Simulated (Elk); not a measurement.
Files that Elk wrote for Zn, in atomic units. Method: DFT, PBE, all-electron APW+lo, Dirac cores, scalar-relativistic bands in Elk 11.2.3 with local patches.

```xyz
3
Lattice="2.2682 -1.3085 0.0000 2.2682 1.3085 0.0000 -1.5917 0.0000 7.3004" Properties=species:S:1:pos:R:3 pbc="T T T"
Zn    0.0000    0.0000    0.0000
Zn   -0.0523    0.0000    4.8584
Zn    2.9969    0.0000    2.4420
```

The cell is the one relaxed in the Materials Project (mp-1187812), not relaxed further here; entries there can be hypothetical.

Numerical set-up: a Γ-centred 14×14×5 k mesh, Fermi–Dirac smearing of 0.0272 eV, R·Kmax = 8 on the mean sphere radius, lmax = 10, no spin polarisation; no run of a second program bears this one out, and levels, gaps and moments can depend on Elk's basis and start.

EFG.OUT

```
(electric field gradient tensor is in Cartesian coordinates)
Species :    1 (Zn), atom :    1
 EFG tensor :
  0.1885889758      0.4811614170E-17 -0.4975885361E-03
  0.4811614170E-17  0.2198067360      0.2337014467E-16
 -0.4975885361E-03  0.2337014467E-16 -0.4083957118    
 trace :   0.5551115123E-15
 eigenvalues :
 -0.4083961265      0.1885893905      0.2198067360    
Species :    1 (Zn), atom :    2
 EFG tensor :
  0.1953906690      0.6295226908E-17  0.5570123498E-03
  0.6295226908E-17  0.2119083132      0.3744127272E-16
  0.5570123498E-03  0.3744127272E-16 -0.4072989822    
 trace :   0.1054711873E-14
 eigenvalues :
 -0.4072994970      0.1953911838      0.2119083132    
Species :    1 (Zn), atom :    3
 EFG tensor :
  0.1953906690      0.4895842969E-17  0.5570123498E-03
  0.4895842969E-17  0.2119083132      0.2695893262E-16
  0.5570123498E-03  0.2695893262E-16 -0.4072989822    
 trace :   0.2664535259E-14
 eigenvalues :
 -0.4072994970      0.1953911838      0.2119083132
```

LINENGY.OUT

```
Species : 1 (Zn), atom : 1
 APW functions :
  l = 0, energy derivative = 0 :   0.1500000000    
  l = 1, energy derivative = 0 :   0.1500000000    
  l = 2, energy derivative = 0 :   0.1500000000    
  l = 3, energy derivative = 0 :   0.1500000000    
  l = 4, energy derivative = 0 :   0.1500000000    
  l = 5, energy derivative = 0 :   0.1500000000    
  l = 6, energy derivative = 0 :   0.1500000000    
  l = 7, energy derivative = 0 :   0.1500000000    
  l = 8, energy derivative = 0 :   0.1500000000    
  l = 9, energy derivative = 0 :   0.1500000000    
  l = 10, energy derivative = 0 :   0.1500000000    
 local-orbital functions :
  l.o. = 1, l = 0, energy derivative = 0 :   0.1500000000    
  l.o. = 1, l = 0, energy derivative = 1 :   0.1500000000    
  l.o. = 2, l = 1, energy derivative = 0 :   0.1500000000    
  l.o. = 2, l = 1, energy derivative = 1 :   0.1500000000    
  l.o. = 3, l = 2, energy derivative = 0 :   0.1500000000    
  l.o. = 3, l = 2, energy derivative = 1 :   0.1500000000    
  l.o. = 4, l = 1, energy derivative = 0 :   0.1500000000    
  l.o. = 4, l = 1, energy derivative = 0 :   -2.703632502    
  l.o. = 5, l = 2, energy derivative = 0 :   0.1500000000    
  l.o. = 5, l = 2, energy derivative = 0 :  -0.1823649802E-02
  l.o. = 6, l = 2, energy derivative = 0 :   0.1500000000    
  l.o. = 6, l = 2, energy derivative = 1 :   0.1500000000    
  l.o. = 6, l = 2, energy derivative = 2 :   0.1500000000    
Species : 1 (Zn), atom : 2
 APW functions :
  l = 0, energy derivative = 0 :   0.1500000000    
  l = 1, energy derivative = 0 :   0.1500000000    
  l = 2, energy derivative = 0 :   0.1500000000    
  l = 3, energy derivative = 0 :   0.1500000000    
  l = 4, energy derivative = 0 :   0.1500000000    
  l = 5, energy derivative = 0 :   0.1500000000    
  l = 6, energy derivative = 0 :   0.1500000000    
  l = 7, energy derivative = 0 :   0.1500000000    
  l = 8, energy derivative = 0 :   0.1500000000    
  l = 9, energy derivative = 0 :   0.1500000000    
  l = 10, energy derivative = 0 :   0.1500000000    
 local-orbital functions :
  l.o. = 1, l = 0, energy derivative = 0 :   0.1500000000    
  l.o. = 1, l = 0, energy derivative = 1 :   0.1500000000    
  l.o. = 2, l = 1, energy derivative = 0 :   0.1500000000    
  l.o. = 2, l = 1, energy derivative = 1 :   0.1500000000    
  l.o. = 3, l = 2, energy derivative = 0 :   0.1500000000    
  l.o. = 3, l = 2, energy derivative = 1 :   0.1500000000    
  l.o. = 4, l = 1, energy derivative = 0 :   0.1500000000    
  l.o. = 4, l = 1, energy derivative = 0 :   -2.703016370    
  l.o. = 5, l = 2, energy derivative = 0 :   0.1500000000    
  l.o. = 5, l = 2, energy derivative = 0 :  -0.1285507977E-02
  l.o. = 6, l = 2, energy derivative = 0 :   0.1500000000    
  l.o. = 6, l = 2, energy derivative = 1 :   0.1500000000    
  l.o. = 6, l = 2, energy derivative = 2 :   0.1500000000    
Species : 1 (Zn), atom : 3
 APW functions :
  l = 0, energy derivative = 0 :   0.1500000000    
  l = 1, energy derivative = 0 :   0.1500000000    
  l = 2, energy derivative = 0 :   0.1500000000    
  l = 3, energy derivative = 0 :   0.1500000000    
  l = 4, energy derivative = 0 :   0.1500000000    
  l = 5, energy derivative = 0 :   0.1500000000    
  l = 6, energy derivative = 0 :   0.1500000000    
  l = 7, energy derivative = 0 :   0.1500000000    
  l = 8, energy derivative = 0 :   0.1500000000    
  l = 9, energy derivative = 0 :   0.1500000000    
  l = 10, energy derivative = 0 :   0.1500000000    
 local-orbital functions :
  l.o. = 1, l = 0, energy derivative = 0 :   0.1500000000    
  l.o. = 1, l = 0, energy derivative = 1 :   0.1500000000    
  l.o. = 2, l = 1, energy derivative = 0 :   0.1500000000    
  l.o. = 2, l = 1, energy derivative = 1 :   0.1500000000    
  l.o. = 3, l = 2, energy derivative = 0 :   0.1500000000    
  l.o. = 3, l = 2, energy derivative = 1 :   0.1500000000    
  l.o. = 4, l = 1, energy derivative = 0 :   0.1500000000    
  l.o. = 4, l = 1, energy derivative = 0 :   -2.703016370    
  l.o. = 5, l = 2, energy derivative = 0 :   0.1500000000    
  l.o. = 5, l = 2, energy derivative = 0 :  -0.1285507977E-02
  l.o. = 6, l = 2, energy derivative = 0 :   0.1500000000    
  l.o. = 6, l = 2, energy derivative = 1 :   0.1500000000    
  l.o. = 6, l = 2, energy derivative = 2 :   0.1500000000
```

EVALCORE.OUT

```
Species :    1 (Zn), atom :    1
 n =  1, l =  0, k =  1 :   -349.6193875    
 n =  2, l =  0, k =  1 :   -42.19812949    
 n =  2, l =  1, k =  1 :   -37.11831101    
 n =  2, l =  1, k =  2 :   -36.24096900    
 n =  3, l =  0, k =  1 :   -4.388501027    
Species :    1 (Zn), atom :    2
 n =  1, l =  0, k =  1 :   -349.6186651    
 n =  2, l =  0, k =  1 :   -42.19743018    
 n =  2, l =  1, k =  1 :   -37.11761029    
 n =  2, l =  1, k =  2 :   -36.24026856    
 n =  3, l =  0, k =  1 :   -4.387871648    
Species :    1 (Zn), atom :    3
 n =  1, l =  0, k =  1 :   -349.6186651    
 n =  2, l =  0, k =  1 :   -42.19743018    
 n =  2, l =  1, k =  1 :   -37.11761029    
 n =  2, l =  1, k =  2 :   -36.24026856    
 n =  3, l =  0, k =  1 :   -4.387871648
```

(1) Convert the first atom's largest eigenvalue in EFG.OUT to Vzz in SI units.

(2) The reference level, the Fermi level, lies at 0.26512 Ha. How far below it, in eV, is the 3s level of the first atom?

Results:

(1) Elk prints second derivatives of an electron's potential energy, so Vzz = −(-0.4084) × 9.7174×10²¹ V/m² = 3.97×10²¹ V/m².

(2) 126.63 eV.

Timing: the Elk run behind this (3 atoms in its input) took 4.6 min (wall time) on one thread of Intel Xeon Platinum 8488C (Sapphire Rapids). The command was `OMP_NUM_THREADS=1 elk`. The host was shared with other jobs.
